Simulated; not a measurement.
Trial inputs on Cd

The reference input for the program (plane-wave DFT with PAW):

```yaml
crystal:
  lattice:
    - [1.6080291515, 0.9283960635, 2.44928741]
    - [-1.6080291515, 0.9283960635, 2.44928741]
    - [0.0, -1.856792127, 2.44928741]
  atoms:
    - { symbol: Cd, position: [0.0, 0.0, 0.0] }
basis:
  ecutwfc: 420
kpoints:
  mp_grid: { grid: [9, 9, 9] }
hamiltonian:
  xc: pbe
scf:
  occupations: { method: gaussian, width: 0.1 }
output:
  forces: true
  stress: true
  eigenvalues: true
```

Command:

```bash
dft run input.yaml --threads 1 --pin off --max-ram 1331MiB --backend cpu --events-out ev --progress --plain --runs-dir out
```

The run converges in 6 SCF iterations on 85 irreducible k-points: pressure 2.28 GPa, no gap.

Settings here are deliberately varied, not converged. Each trial's input is given as a difference from the reference's; energies are extrapolated to zero smearing where there is one, and pressure is positive in compression. Charged cells sit in a uniform background, and their pressures hang on that convention.

Trial 1:

```diff
 hamiltonian:
+  dispersion: d3bj
 scf:
+  n_extra_bands: 8
```

How does this run end?

The run converges in 6 SCF iterations on 85 irreducible k-points: pressure -0.93 GPa, no gap.

Trial 2:

```diff
 crystal:
+  symmetry: { tolerance: 0.001 }
+total_charge: 0.1
 basis:
-  ecutwfc: 420
+  ecutwfc: 500
+  precision: f64
 kpoints:
-  mp_grid: { grid: [9, 9, 9] }
+  mp_grid: { grid: [3, 3, 3], shift: [0.5, 0.5, 0] }
 hamiltonian:
-  xc: pbe
+  xc: r2scan
 scf:
-  occupations: { method: gaussian, width: 0.1 }
+  occupations: { method: cold, width: 0.092 }
+  n_extra_bands: 3
+  max_iter: 30
+  convergence: { dr2_threshold: "1e-11 eV" }
```

What does the program give?

The run converges in 8 SCF iterations on 10 irreducible k-points: pressure -0.96 GPa (with the neutralising background of the charged cell), no gap. It warns that the mesh lowers the symmetry.

Trial 3:

```diff
 kpoints:
-  mp_grid: { grid: [9, 9, 9] }
+  mp_grid: { grid: [8, 2, 8] }
 hamiltonian:
-  xc: pbe
+  xc: pw92
+  dispersion: none
 scf:
-  occupations: { method: gaussian, width: 0.1 }
+  occupations: { method: methfessel_paxton, width: 0.16 }
+  convergence: { dr2_threshold: "1e-2 eV" }
```

How does this run end?

The run converges in 2 SCF iterations on 42 irreducible k-points: pressure -4.68 GPa, no gap. It warns that the SCF threshold is loose for the forces; that not every printed level is settled; that the SCF threshold is loose for the stress; that the mesh lowers the symmetry.

Trial 4:

```diff
 hamiltonian:
-  xc: pbe
+  xc: lda
 scf:
+  eigensolver: { kind: davidson, full_accuracy: true }
+  max_iter: 100
```

How does this run end?

The run converges in 6 SCF iterations on 85 irreducible k-points: pressure -4.67 GPa, no gap.

Trial 5:

```diff
 crystal:
+  symmetry: { space_group: 225 }
 scf:
+  max_iter: 60
```

How does this run end?

The program refuses the input:

```text
Error: YAML parse error: error: line 8 column 15: unknown field `space_group`, expected one of detect, time_reversal, analysis, tolerance, snap_tolerance, spin_inversion_symmetry
```

Trial 6 (the one atom moved, which only shifts the crystal as a whole):

```diff
 crystal:
   atoms:
-    - { symbol: Cd, position: [0.0, 0.0, 0.0] }
+    - { symbol: Cd, position: [-0.0016368542, -0.0095379617, -0.0153609521] }
 basis:
-  ecutwfc: 420
+  ecutwfc: 220
 kpoints:
-  mp_grid: { grid: [9, 9, 9] }
+  mp_grid: { kspacing: 1.5 }
 hamiltonian:
-  xc: pbe
+  xc: pbesol
+  hubbard: { sites: [{ species: Cd, l: d, u_eff: 1.1 }] }
 scf:
-  occupations: { method: gaussian, width: 0.1 }
+  occupations: { method: methfessel_paxton, width: 0.024 }
+magnetization:
+  spin_polarized: true
+  initial_magnetization: 3.0
+  spin_locking: { lock_magnetization: hard }
```

What happens?

The run converges in 8 SCF iterations on 4 irreducible k-points: pressure 44.20 GPa (unreliable at so low a cutoff), no gap, cell moment 3.00 μB. It warns that the cutoff lies under the recommended one, 420 eV for these potentials; that the count of filled bands differs between k-points; that the state wasn't tested for a lower one; that the SCF threshold is loose for the stress. Under a U the state reached may not be the lowest.

Trial 7:

```diff
 crystal:
   atoms:
-    - { symbol: Cd, position: [0.0, 0.0, 0.0] }
+    - { symbol: Cd, position: [0.0, 0.0, 0.0], spin: 2.0 }
 basis:
+  ecutrho_ratio: 10
 kpoints:
-  mp_grid: { grid: [9, 9, 9] }
+  mp_grid: { grid: [3, 3, 3], shift: [0.5, 0.5, 0.5] }
 hamiltonian:
+  hubbard: { sites: [{ species: Cd, l: d, u_eff: 2.1 }], projectors: atomic }
 scf:
+  lower_state_search: "off"
+  mixing: { beta: 0.08, ndim: 4 }
+  initial_density: { chi_scale: 0, normalization: atom }
+  convergence: { dr2_threshold: "1e-9 eV" }
+  max_iter: 57
 output:
+  populations: true
+magnetization:
+  spin_polarized: true
```

What does the program give?

The run converges in 28 SCF iterations on 6 irreducible k-points: pressure 7.66 GPa, no gap, cell moment 0.00 μB. It warns that the count of filled bands differs between k-points; that the starting moments were lost; that the SCF threshold is loose for the stress.

Trial 8:

```diff
 kpoints:
-  mp_grid: { grid: [9, 9, 9] }
+  mp_grid: { grid: [9, 9, 9], kspacing: 0.4 }
 scf:
+  n_extra_bands: 8
+  max_iter: 98
```

How does this run end?

The program refuses the input:

```text
Error: invalid value for `kpoints.mp_grid.kspacing`: mutually exclusive with `grid` — set one or the other
```

Next try, with these keys changed back:

```diff
 kpoints:
-  mp_grid: { grid: [9, 9, 9], kspacing: 0.4 }
+  mp_grid: { grid: [9, 9, 9] }
```

The run converges in 6 SCF iterations on 85 irreducible k-points: the reference's energy to 0.01 meV per atom, pressure 2.28 GPa, no gap.

Trial 9:

```diff
 basis:
-  ecutwfc: 420
+  ecutwfc: 330
 kpoints:
-  mp_grid: { grid: [9, 9, 9] }
+  mp_grid: { kspacing: 0.31 }
 scf:
-  occupations: { method: gaussian, width: 0.1 }
+  occupations: { method: tetrahedron }
+  eigensolver: { mixed_precision: false }
+  max_iter: 84
```

What happens?

The run converges in 5 SCF iterations on 65 irreducible k-points: energy 14.0 meV per atom above the reference, pressure 1.44 GPa, no gap. It warns that the printed bands weren't solved further after the SCF; that the cutoff lies under the recommended one, 420 eV for these potentials; that forces and stress under tetrahedra may miss the energy's slope.

Trial 10:

```diff
 kpoints:
-  mp_grid: { grid: [9, 9, 9] }
+  mp_grid: { grid: [3, 3, 3] }
 hamiltonian:
-  xc: pbe
+  xc: blyp
 scf:
+  n_extra_bands: 20
+  mixing: { algorithm: anderson, beta: 0.31, ndim: 3 }
+  max_iter: 88
 output:
-  stress: true
+  stress: false
+accuracy: medium
```

What does the program give?

The run converges in 8 SCF iterations on 6 irreducible k-points: gap on the sampled k-points 2.12 eV (the reference is a metal, so it comes from the sampling or the changed settings).

Wall time of the runs, where recorded: BLYP single point, 0.86 s; PBEsol+U single point, 1.3 s; PBE single point (3 runs), 1.3 to 2.9 s each; r2SCAN single point, 2.4 s; PBE+D3(BJ) single point, 2.9 s; LDA single point (2 runs), 1.4 to 4.6 s each; PBE+U single point, 4.2 s. They ran on one thread (processor not recorded). Each time covers all that its run computed. The program was a development build.
